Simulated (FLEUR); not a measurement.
# Ga (C2/c) in FLEUR: further runs

Runs on Ga. Level: LDA. Tasks: equation of state.

Program: FLEUR MaX-R8.1 (later development tree). These are calculated values, not measurements. Logs are shortened: lines on timing, memory, paths and dates and some standing lists are left out, and cuts for length are marked.

### Step 1. The structure

It takes space group C2/c (No. 15, monoclinic). Conventional cell: a = 2.766 Å, b = 8.053 Å, c = 3.332 Å, α = 90.00°, β = 92.02°, γ = 90.00°. Ga (site symmetry 2) is surrounded by 8 Ga at 2.69 to 2.92 Å.

This isn't the form of Ga at room conditions, which is orthorhombic.

### Step 2. Equation of state, LDA, 17.43 Å³/atom (volume scaled by 0.94)

The input, inp.xml:

```xml
<?xml version="1.0" encoding="UTF-8" standalone="no"?>
<fleurInput fleurInputVersion="0.39">
   <comment>
      Ga                                                                                                  
   </comment>
   <calculationSetup>
      <cutoffs Kmax="4.3" Gmax="13.3" GmaxXC="13.3" numbands="0"/>
      <scfLoop itmax="60" minDistance="0.00001" maxIterBroyd="15" imix="Anderson" alpha="0.05" precondParam="0.0" spinf="2.0" sdNocoIR="T"/>
      <coreElectrons ctail="T" frcor="F" kcrel="0" coretail_lmax="0"/>
      <xcFunctional name="vwn" relativisticCorrections="F"/>
      <magnetism jspins="1"/>
      <soc l_soc="F" theta="0.0" phi="0.0" spav="F"/>
      <expertModes spex="0" secvar="F"/>
      <geometryOptimization l_f="F" forcealpha="1.0" forcemix="BFGS" epsdisp="0.00001" epsforce="0.00001"/>
      <ldaU l_linMix="F" mixParam="0.05" spinf="1.0"/>
   </calculationSetup>
   <cell>
      <bzIntegration valenceElectrons="42.0" mode="hist" fermiSmearingEnergy="0.00183747">
         <kPointListSelection listName="default-1"/>
         <!-- k-points included here -->
         <xi:include xmlns:xi="http://www.w3.org/2001/XInclude" href="kpts.xml"> </xi:include>
      </bzIntegration>
      <!-- symmetry operations included here -->
      <xi:include xmlns:xi="http://www.w3.org/2001/XInclude" href="sym.xml"> </xi:include>
      <bulkLattice scale="0.9795861087">
         <bravaisMatrix>
            <row-1>    2.6134912303217996    -7.6089822407019003     0.0000000000000000</row-1>
            <row-2>    2.6134912303217996     7.6089822407019003     0.0000000000000000</row-2>
            <row-3>   -0.2219435991923826     0.0000000000000000     6.2926546588662093</row-3>
         </bravaisMatrix>
      </bulkLattice>
   </cell>
   <atomSpecies>
      <species name="Gallium (Ga)" element="Ga" atomicNumber="31">
         <mtSphere radius="2.28" gridPoints="777" logIncrement="0.016"/>
         <atomicCutoffs lmax="9" lnonsphr="9"/>
         <electronConfig flipSpins="F">
            <coreConfig>(1s1/2) (2s1/2) (2p1/2) (2p3/2)</coreConfig>
            <valenceConfig>(3s1/2) (3p1/2) (3p3/2) (4s1/2) (3d3/2) (3d5/2) (4p1/2) (4p3/2)</valenceConfig>
            <stateOccupation state="(4p1/2)" spinUp="0.166667" spinDown="0.166667"/>
            <stateOccupation state="(4p3/2)" spinUp="0.333333" spinDown="0.333333"/>
         </electronConfig>
         <energyParameters s="4" p="4" d="3" f="4"/>
         <lo type="SCLO" l="0" n="3" eDeriv="0"/>
         <lo type="SCLO" l="1" n="3" eDeriv="0"/>
         <lo type="SCLO" l="1" n="3" eDeriv="1"/>
         <lo type="HELO" l="2" n="4" eDeriv="0"/>
         <lo type="HELO" l="2" n="4" eDeriv="1"/>
         <lo type="SCLO" l="3" n="4" eDeriv="2"/>
      </species>
   </atomSpecies>
   <atomGroups>
      <atomGroup species="Gallium (Ga)">
         <relPos label="                   1">.1310000000 -.1310000000 -1.000/4.000</relPos>
         <relPos label="                   2">-.1310000000 .1310000000 1.000/4.000</relPos>
         <force calculate="T" relaxXYZ="TTT"/>
      </atomGroup>
   </atomGroups>
   <output dos="F" band="F" slice="F">
      <checks vchk="F" cdinf="F"/>
      <bandDOS minEnergy="-.5*Htr" maxEnergy="0.5*Htr" sigma="0.015" storeEVData="T"/>
      <vacuumDOS vacdos="F" integ="F" star="F" nstars="0" locx1="0.0" locy1="0.0" locx2="0.0" locy2="0.0" nstm="0" tworkf="0.0"/>
      <unfoldingBand unfoldBand="F" supercellX="1" supercellY="1" supercellZ="1"/>
      <plotting iplot="0" polar="F">
         <plot TwoD="T" vec1="  1.0  0.0  0.0" vec2="  0.0  1.0  0.0" vec3="  0.0  0.0  1.0" zero="  0.0  0.0  0.0" file="plot"/>
      </plotting>
      <chargeDensitySlicing numkpt="0" minEigenval="0.0" maxEigenval="0.0" nnne="0" pallst="F"/>
      <specialOutput eonly="F"/>
      <moessbauerParams electricFieldGradient="T" isomerShift="T" coreHyperfine="T" valenceHyperfine="T"/>
      <magneticCircularDichroism mcd="F" energyLo="-10.0" energyUp="0.0"/>
   </output>
  <!-- We include the file relax.xml here to enable relaxations (see documentation) -->
  <xi:include xmlns:xi="http://www.w3.org/2001/XInclude" href="relax.xml"> <xi:fallback/> </xi:include>
</fleurInput>
```

Potentials or basis: all-electron, FLAPW.

Command:

```
$ inpgen -f crystal.txt -profile fastHighL
$ # inp.xml edited to the form shown
$ fleur_MPI
```

Output:

```text
Welcome to FLEUR        (www.flapw.de)
      MaX-Release 8.1          (www.max-centre.eu)

 ========== k-point set info ==========
 Selected k-point list: default-1
 k-point list type: mesh
 10 x 10 x 8
 Number of k points: 227

 ------------Calculation Setup---------------------------
 Number of MPI-tasks      :            1
 Number of PE/node        :            1
 Number of OMP-threads    :            1
 Most efficient MPI parallelization for:
           1         227
 Additional eigenvalue parallelization possible
 Number of basis functions:          414
 Approximate size of matrices (H+S) per k-point:         0.003 GB
 --------------------------------------------------------
 Iteration:     1   Distance:       5.91113121 me/bohr^3
 Iteration:     2   Distance:       5.23900465 me/bohr^3
 Iteration:     3   Distance:       2.58932264 me/bohr^3
 Iteration:     4   Distance:       0.42811612 me/bohr^3
 Iteration:     5   Distance:       0.47281692 me/bohr^3
 Iteration:     6   Distance:       0.13060483 me/bohr^3
 Iteration:     7   Distance:       0.02702570 me/bohr^3
 Iteration:     8   Distance:       0.05194560 me/bohr^3
 Iteration:     9   Distance:       0.00102591 me/bohr^3
 Iteration:    10   Distance:       0.00122168 me/bohr^3
 Iteration:    11   Distance:       0.00005706 me/bohr^3
 Iteration:    12   Distance:       0.00000916 me/bohr^3

 ********************************************************************
 Run finished successfully
 Stop message:
   all done
 ********************************************************************
```

out.xml (last iteration):

```text
<iteration numberForCurrentRun="   12" overallNumber="   12">
         <energyParameters units="Htr">
            <atomicEP atomType="1" spin="1" branch="4s" branchLowest="-4.98" branchHighest="1.06" value="0.0045579178"/>
            <atomicEP atomType="1" spin="1" branch="4p" branchLowest="-3.19" branchHighest="1.70" value="0.2006080883"/>
            <atomicEP atomType="1" spin="1" branch="3d" branchLowest="-9.99" branchHighest="-0.24" value="-0.2775812197"/>
            <atomicEP atomType="1" spin="1" branch="4f" branchLowest="-9.99" branchHighest="3.46" value="0.5532325146"/>
            <loAtomicEP atomType="1" spin="1" branch="3s" branchLowest="-45.86" branchHighest="-4.98" value="-4.9858088026"/>
            <loAtomicEP atomType="1" spin="1" branch="3p" branchLowest="-39.91" branchHighest="-3.19" value="-3.1948151649"/>
            <loAtomicEP atomType="1" spin="1" branch="3p" branchLowest="-39.91" branchHighest="-3.19" value="-3.1948151649"/>
            <heloAtomicEP atomType="1" spin="1" branch="4d" branchLowest="2.13" branchHighest="2.13" value="2.1253445357"/>
            <heloAtomicEP atomType="1" spin="1" branch="4d" branchLowest="2.13" branchHighest="2.13" value="2.1253445357"/>
            <loAtomicEP atomType="1" spin="1" branch="4f" branchLowest="-9.99" branchHighest="3.46" value="0.5532348647"/>
         </energyParameters>
         <eigenvalues>
            <eigenvaluesAt spin="1" ikpt="1" k_x="0.00000000" k_y="0.00000000" k_z="0.00000000">
                      -4.9858417700       -4.9857960503       -3.1937309651       -3.1934984335       -3.1929603862
                      -3.1928658791       -3.1928397087       -3.1925811345       -0.2950076772       -0.2947423006
                      -0.2931167232       -0.2924053755       -0.2804024362       -0.2802799693       -0.2791736560
                      -0.2788963564       -0.2783276733       -0.2725764747       -0.1632358651        0.1847286848
                       0.2109458182        0.3273417935        0.4749816957        0.6377896976        0.6568674320
                       0.6655085463        0.6776134571        0.7635285209        0.7719167661        0.7798750065
                       0.8802938939        1.1470409827        1.1750016943
            </eigenvaluesAt>
            <eigenvaluesAt spin="1" ikpt="2" k_x="0.00000000" k_y="0.00000000" k_z="0.12500000">
                      -4.9858399578       -4.9857977220       -3.1937249894       -3.1935103935       -3.1929451924
                      -3.1928648813       -3.1928405541       -3.1925950377       -0.2955154563       -0.2936606426
                      -0.2931028550       -0.2913506295       -0.2815864332       -0.2815418655       -0.2785369201
                      -0.2779614721       -0.2778718736       -0.2736681573       -0.1549658775        0.1945215733
                       0.1950692882        0.2853675259        0.5542411279        0.5997566869        0.6024155259
                       0.6450145722        0.6711457139        0.7683447301        0.7856237691        0.8790261929
                       0.9305536658        1.0685205384        1.0885678454
            </eigenvaluesAt>
            <eigenvaluesAt spin="1" ikpt="3" k_x="0.00000000" k_y="0.00000000" k_z="0.25000000">
                      -4.9858348519       -4.9858025202       -3.1937065570       -3.1935426319       -3.1929027254
                      -3.1928620159       -3.1928431756       -3.1926351788       -0.2957934315       -0.2932255789
                      -0.2911865568       -0.2890073264       -0.2831390707       -0.2830332518       -0.2794243931
                      -0.2768109113       -0.2766484259       -0.2762492861       -0.1300138438        0.1254906722
                       0.2233426236        0.2791845246        0.5013345932        0.5100215749        0.6646611018
                       0.6884945498        0.6949964032        0.7883197377        0.8139915605        0.9616490135
                       0.9987445823        1.0131300888        1.0209692322
            </eigenvaluesAt>
            <eigenvaluesAt spin="1" ikpt="4" k_x="0.00000000" k_y="0.00000000" k_z="0.37500000">
                      -4.9858272475       -4.9858097483       -3.1936753732       -3.1935868239       -3.1928575112
                      -3.1928499818       -3.1928368556       -3.1926951035       -0.2954124590       -0.2937177637
                      -0.2882293365       -0.2858247912       -0.2842602317       -0.2840666376       -0.2817099230
                      -0.2793768659       -0.2758328745       -0.2758100971       -0.0883019818        0.0424855095
                       0.2697915969        0.3097006698        0.4107810375        0.4281669343        0.6926125417
                       0.7093939781        0.8218935529        0.8492104901        0.8507315938        0.9056012228
                       0.9309156165        0.9539649238        0.9961620286
            </eigenvaluesAt>
         </eigenvalues>
         <bandgap value="0.0246659350" units="eV"/>
         <sumValenceSingleParticleEnergies value="-63.3853153547" units="Htr"/>
         <FermiEnergy value="0.2672646845" units="Htr"/>
         <valenceDensity>
            <mtCharges spin="1">
               <mtCharge atomType="1" total="19.4386899" s="2.9157119" p="6.5990509" d="9.9158800" f="0.0070191"/>
            </mtCharges>
            <spinDependentCharge spin="1" total="42.0000000" interstitial="3.1226202" mtSpheres="38.8773798"/>
            <totalCharge value="42.0000000000"/>
         </valenceDensity>
         <coreStates atomType="     1" atomicNumber=" 31" spin="1" kinEnergy="   1691.4162638639" eigValSum="  -1080.6701459980" lostElectrons=" 0.000000">
            <state n="1" l="0" j="0.5" energy="-374.7077599519" weight="1.0000000000"/>
            <state n="2" l="0" j="0.5" energy="-45.8621615211" weight="1.0000000000"/>
            <state n="2" l="1" j="0.5" energy="-40.5978194054" weight="1.0000000000"/>
            <state n="2" l="1" j="1.5" energy="-39.5836660603" weight="2.0000000000"/>
         </coreStates>
         <allElectronCharges>
            <spinDependentCharge spin="1" total="62.0000000" interstitial="3.1226202" mtSpheres="58.8773798"/>
            <totalCharge value="62.0000000000"/>
         </allElectronCharges>
         <moessbauerParams unitsHFF="kG" unitsIS="e/bohr^3" unitsEFG="Htr/bohr^2">
            <coreIsomerShift atomType="1" isTotal="27860.98629">
               <shell n="1" l="0" isomerShift="25320.57536"/>
               <shell n="2" l="0" isomerShift="2519.77664"/>
               <shell n="2" l="1" isomerShift="20.63429"/>
            </coreIsomerShift>
            <isomerShift atomType="1" nucleusRadius="0.0000972" averageDensity="28264.43231"/>
            <electricFieldGradient atomType="1" VXX="-0.09594" VYY="-0.21880" VZZ="0.31474" asymParam="0.39036">
            </electricFieldGradient>
         </moessbauerParams>
         <totalEnergy                                    value="    -3882.6716929860" units="Htr">
            <sumOfEigenvalues                            value="    -2224.7256073507">
               <coreElectrons value="-2161.3402919960"/>
               <valenceElectrons value="-63.3853153547"/>
            </sumOfEigenvalues>
            <densityCoulombPotentialIntegral value="-5989.0034662161"/>
            <densityEffectivePotentialIntegral value="-6181.9943670752"/>
            <chargeDenXCDenIntegral value="-145.7282375897"/>
            <FockExchangeEnergyValence value="0.0000000000"/>
            <FockExchangeEnergyCore value="0.0000000000"/>
            <atomTypeDependentContributions atomType="1">
               <electronNucleiInteractionDifferentMTs value="4672.0998283953"/>
               <MadelungTerm value="-27.6106536175"/>
            </atomTypeDependentContributions>
            <tkbTimesEntropy value="0.0001896461"/>
            <freeEnergy value="-3882.6718826321"/>
            <extrapolationTo0K value="-3882.6717878091"/>
         </totalEnergy>
         <densityConvergence units="me/bohr^3">
            <chargeDensity spin="1" distance="0.0000091561"/>
         </densityConvergence>
      </iteration>
```

Run time: 6.5 min. Hardware: 1 thread of Intel Xeon at 2.50GHz (Skylake/Cascade Lake), shared host; peak memory 0.1 GiB.

Results:

```
Free energy                                           : -105652.8843 eV
Band gap on the k mesh                                : none (metal or under the smearing width)
Valence electrons inside the program's atomic spheres : Ga 19.44 (radii Ga 2.28 bohr)
```

### Step 3. Equation of state, LDA, 17.80 Å³/atom (volume scaled by 0.96)

Changes to inp.xml since step 2:

```diff
@@ -24,3 +24,3 @@
       <xi:include xmlns:xi="http://www.w3.org/2001/XInclude" href="sym.xml"> </xi:include>
-      <bulkLattice scale="0.9795861087">
+      <bulkLattice scale="0.9864848297">
          <bravaisMatrix>
```

Potentials or basis: all-electron, FLAPW.

Command:

```
$ inpgen -f crystal.txt -profile fastHighL
$ # inp.xml edited to the form shown
$ fleur_MPI
```

Wall time 5.4 min (1 thread of Intel Xeon at 2.50GHz (Skylake/Cascade Lake), shared host); peak memory 0.1 GiB.

It converged, with:

| Item | Value |
| --- | --- |
| Free energy | -105652.8785 eV |
| Band gap on the k mesh | none (metal or under the smearing width) |
| Valence electrons inside the program's atomic spheres | Ga 19.42 (radii Ga 2.28 bohr) |

### Step 4. Equation of state, LDA, 18.54 Å³/atom

Changes to inp.xml since step 3:

```diff
@@ -24,3 +24,3 @@
       <xi:include xmlns:xi="http://www.w3.org/2001/XInclude" href="sym.xml"> </xi:include>
-      <bulkLattice scale="0.9864848297">
+      <bulkLattice scale="1.0000000000">
          <bravaisMatrix>
```

Command:

```
$ inpgen -f crystal.txt -profile fastHighL
$ # inp.xml edited to the form shown
$ fleur_MPI
```

Run time: 5.5 min. Hardware: 1 thread of Intel Xeon at 2.50GHz (Skylake/Cascade Lake), shared host; peak memory 0.1 GiB.

Results (log left out):

* Free energy: -105652.8506 eV
* Band gap on the k mesh: none (metal or under the smearing width)
* Valence electrons inside the program's atomic spheres: Ga 19.39 (radii Ga 2.28 bohr)

### Step 5. Equation of state, LDA, 19.28 Å³/atom (volume scaled by 1.04)

Changes to inp.xml since step 4:

```diff
@@ -24,3 +24,3 @@
       <xi:include xmlns:xi="http://www.w3.org/2001/XInclude" href="sym.xml"> </xi:include>
-      <bulkLattice scale="1.0000000000">
+      <bulkLattice scale="1.0131594038">
          <bravaisMatrix>
```

Command:

```
$ inpgen -f crystal.txt -profile fastHighL
$ # inp.xml edited to the form shown
$ fleur_MPI
```

Wall time 5.5 min (1 thread of Intel Xeon at 2.50GHz (Skylake/Cascade Lake), shared host); peak memory 0.1 GiB.

The run converged. Its results:

- Free energy: -105652.8057 eV
- Band gap on the k mesh: none (metal or under the smearing width)
- Valence electrons inside the program's atomic spheres: Ga 19.37 (radii Ga 2.28 bohr)

### Step 6. Equation of state, LDA, 19.66 Å³/atom (volume scaled by 1.06)

Changes to inp.xml since step 5:

```diff
@@ -24,3 +24,3 @@
       <xi:include xmlns:xi="http://www.w3.org/2001/XInclude" href="sym.xml"> </xi:include>
-      <bulkLattice scale="1.0131594038">
+      <bulkLattice scale="1.0196128224">
          <bravaisMatrix>
```

Potentials or basis: all-electron, FLAPW.

Command:

```
$ inpgen -f crystal.txt -profile fastHighL
$ # inp.xml edited to the form shown
$ fleur_MPI
```

Wall time 5.7 min (1 thread of Intel Xeon at 2.50GHz (Skylake/Cascade Lake), shared host); peak memory 0.1 GiB.

The run converged. Its results:

```
Free energy                                           : -105652.7785 eV
Band gap on the k mesh                                : none (metal or under the smearing width)
Valence electrons inside the program's atomic spheres : Ga 19.36 (radii Ga 2.28 bohr)
```

### Step 7. Equation of state, LDA

No new run: the results of the series are fitted here.

What came out:

```yaml
Equilibrium_volume: "17.29 Å³/atom (rough: see the caveat)"
Bulk_modulus_at_fixed_shape_and_positions: 70 GPa (rough)
```

Energy against volume, from the lowest point:
```tsv
volume (Å³/atom)	energy (meV/atom)
17.431	0.00
17.801	2.90
18.543	16.85
19.285	39.26
19.656	52.90
```

Caveat: the minimum lies near or beyond the end of the volumes run; the cell was scaled at fixed shape and fractional positions, which overstates the stiffness of a crystal with free parameters, most of all of layers and chains.
